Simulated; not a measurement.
Geometry optimisation: input, command and trajectory.

```yaml
crystal:
  lattice:
    - [3.100089316, 0.0, 0.0]
    - [0.0, 8.3074113538, 0.0]
    - [0.0, 0.0, 3.0889752476]
  atoms:
    - { symbol: Cr, position: [0.0, 0.1429228942, 0.25] }
    - { symbol: Cr, position: [0.5, 0.3570771058, 0.75] }
    - { symbol: Cr, position: [0.5, 0.6429228942, 0.25] }
    - { symbol: Cr, position: [0.0, 0.8570771058, 0.75] }
    - { symbol: B, position: [0.0, 0.4372751307, 0.25] }
    - { symbol: B, position: [0.5, 0.0627248693, 0.75] }
    - { symbol: B, position: [0.5, 0.9372751307, 0.25] }
    - { symbol: B, position: [0.0, 0.5627248693, 0.75] }
basis:
  ecutwfc: 420
kpoints:
  mp_grid: { grid: [12, 6, 12] }
hamiltonian:
  xc: pbe
scf:
  occupations: { method: gaussian, width: 0.1 }
output:
  forces: true
  stress: true
  eigenvalues: true
relax:
  adjacent_minimum: "off"
  f_tol: 0.008
  max_steps: 40
```

```bash
dft run input.yaml --threads 1 --pin off --max-ram 2560MiB --backend cpu --events-out ev --progress --plain --runs-dir out
```

The calculation used DFT PBE, scalar-relativistic, plane waves, PAW.

Of 4 frames 4 are shown, positions in Å and forces in eV/Å; the SCF threshold varies from step to step.

```xyz
8
Lattice="3.1001 0.0000 0.0000 0.0000 8.3074 0.0000 0.0000 0.0000 3.0890" Properties=species:S:1:pos:R:3:forces:R:3 pbc="T T T" step=1 free_energy_over_end_meV_per_atom=1.16
Cr    0.0000    1.1873    0.7722    0.0000   -0.1968    0.0000
Cr    1.5500    2.9664    2.3167    0.0000    0.1968    0.0000
Cr    1.5500    5.3410    0.7722    0.0000   -0.1968    0.0000
Cr    0.0000    7.1201    2.3167    0.0000    0.1968    0.0000
B     0.0000    3.6326    0.7722    0.0000    0.1457    0.0000
B     1.5500    0.5211    2.3167    0.0000   -0.1457    0.0000
B     1.5500    7.7863    0.7722    0.0000    0.1457    0.0000
B     0.0000    4.6748    2.3167    0.0000   -0.1457    0.0000
8
Lattice="3.1001 0.0000 0.0000 0.0000 8.3074 0.0000 0.0000 0.0000 3.0890" Properties=species:S:1:pos:R:3:forces:R:3 pbc="T T T" step=2 free_energy_over_end_meV_per_atom=0.37
Cr    0.0000    1.1787    0.7722    0.0000   -0.0869    0.0000
Cr    1.5500    2.9750    2.3167    0.0000    0.0869    0.0000
Cr    1.5500    5.3324    0.7722    0.0000   -0.0869    0.0000
Cr    0.0000    7.1287    2.3167    0.0000    0.0869    0.0000
B     0.0000    3.6355    0.7722    0.0000    0.1045    0.0000
B     1.5500    0.5182    2.3167    0.0000   -0.1045    0.0000
B     1.5500    7.7892    0.7722    0.0000    0.1045    0.0000
B     0.0000    4.6719    2.3167    0.0000   -0.1045    0.0000
8
Lattice="3.1001 0.0000 0.0000 0.0000 8.3074 0.0000 0.0000 0.0000 3.0890" Properties=species:S:1:pos:R:3:forces:R:3 pbc="T T T" step=3 free_energy_over_end_meV_per_atom=0.02
Cr    0.0000    1.1715    0.7722    0.0000    0.0100    0.0000
Cr    1.5500    2.9822    2.3167    0.0000   -0.0100    0.0000
Cr    1.5500    5.3252    0.7722    0.0000    0.0100    0.0000
Cr    0.0000    7.1359    2.3167    0.0000   -0.0100    0.0000
B     0.0000    3.6417    0.7722    0.0000    0.0283    0.0000
B     1.5500    0.5120    2.3167    0.0000   -0.0283    0.0000
B     1.5500    7.7954    0.7722    0.0000    0.0283    0.0000
B     0.0000    4.6657    2.3167    0.0000   -0.0283    0.0000
8
Lattice="3.1001 0.0000 0.0000 0.0000 8.3074 0.0000 0.0000 0.0000 3.0890" Properties=species:S:1:pos:R:3:forces:R:3 pbc="T T T" step=4 free_energy_over_end_meV_per_atom=0.00
Cr    0.0000    1.1725    0.7722    0.0000    0.0000    0.0000
Cr    1.5500    2.9812    2.3167    0.0000    0.0000    0.0000
Cr    1.5500    5.3262    0.7722    0.0000    0.0000    0.0000
Cr    0.0000    7.1349    2.3167    0.0000    0.0000    0.0000
B     0.0000    3.6444    0.7722    0.0000   -0.0003    0.0000
B     1.5500    0.5093    2.3167    0.0000    0.0003    0.0000
B     1.5500    7.7981    0.7722    0.0000   -0.0003    0.0000
B     0.0000    4.6630    2.3167    0.0000    0.0003    0.0000
```

It took 4.2 min on 1 thread of Arm Neoverse N1, on a shared host, peak memory 0.69 GiB.

Spin polarisation was left out, and a magnetic state may lie lower.